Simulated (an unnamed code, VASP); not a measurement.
## Sr3SnO: VASP beside the unnamed code

INCAR

```
PREC = Accurate
ENCUT = 520
EDIFF = 1E-7
ISMEAR = -1
SIGMA = 0.05
LREAL = False
LASPH = True
NELM = 100
ALGO = Normal
ISIF = 2
LWAVE = False
LCHARG = False
GGA = PE
NBANDS = 33
```

The input KPOINTS:

```
regular mesh
0
Gamma
  5 5 5
```

File POSCAR:

```
Sr3SnO
1.0
    5.1200000000      0.0000000000      0.0000000000
    0.0000000000      5.1200000000      0.0000000000
    0.0000000000      0.0000000000      5.1200000000
Sn Sr O
1 3 1
Direct
    0.0000000000      0.0000000000      0.0000000000
    0.5000000000      0.5000000000      0.0000000000
    0.5000000000      0.0000000000      0.5000000000
    0.0000000000      0.5000000000      0.5000000000
    0.5000000000      0.5000000000      0.5000000000
```

Contents of input.yaml:

```yaml
crystal:
  lattice:
    - [5.12, 0.0, 0.0]
    - [0.0, 5.12, 0.0]
    - [0.0, 0.0, 5.12]
  atoms:
    - { symbol: Sn, position: [0.0, 0.0, 0.0] }
    - { symbol: Sr, position: [0.5, 0.5, 0.0] }
    - { symbol: Sr, position: [0.5, 0.0, 0.5] }
    - { symbol: Sr, position: [0.0, 0.5, 0.5] }
    - { symbol: O, position: [0.5, 0.5, 0.5] }
hamiltonian:
  xc: pbe
  pseudopotentials: { kind: paw, source: dft }
kpoints:
  mp_grid: { grid: [5, 5, 5] }
scf:
  occupations: { method: fermi_dirac, width: 0.05 }
output:
  forces: true
  stress: true
  eigenvalues: true
  write_density: true
  write_potential: true
  elf: true
  volumetric_format: npy
```

Alike in both runs: task single point; functional PBE; k mesh 5 × 5 × 5; occupations fermi-dirac, width 0.05 eV; no spin polarisation.

|  | VASP | unnamed code |
| --- | --- | --- |
| version | VASP 6.6.1 | unnamed code |
| potentials or method | VASP PAW PBE potentials, release 64 (Sn_d, Sr_sv, O) | unnamed-code PAW earlier set |
| plane-wave cutoff (eV) | 520 | 930 |
| valence electrons in the cell | 50 | 58 |

|  | VASP | unnamed code | unnamed code less VASP |
| --- | --- | --- | --- |
| gap on the k mesh at the Fermi level (eV) | none | none | - |
| pressure (GPa) | 1.6 | 1.4 | -0.20 |

A gap of «none» marks a metal or a gap that the smearing closes. The two sets of potentials don't hold the same shells in valence.

Run times:

|  | VASP | unnamed code |
| --- | --- | --- |
| wall time | not given | 34 s |
| run on | 1 core | 2 threads |
| processor | Intel Xeon Platinum 8375C (Ice Lake) | AMD EPYC 7571 |
| launch command | `mpirun -np 1 vasp_std > vasp.out` | `dft run input.yaml --threads 2 --pin off --max-ram 5120MiB --backend cpu --events-out ev --progress --plain --runs-dir out` |

Each time is that of a single run on a host shared with other jobs, which can slow it. A run may also have computed things that aren't shown. The unnamed code was a development build.
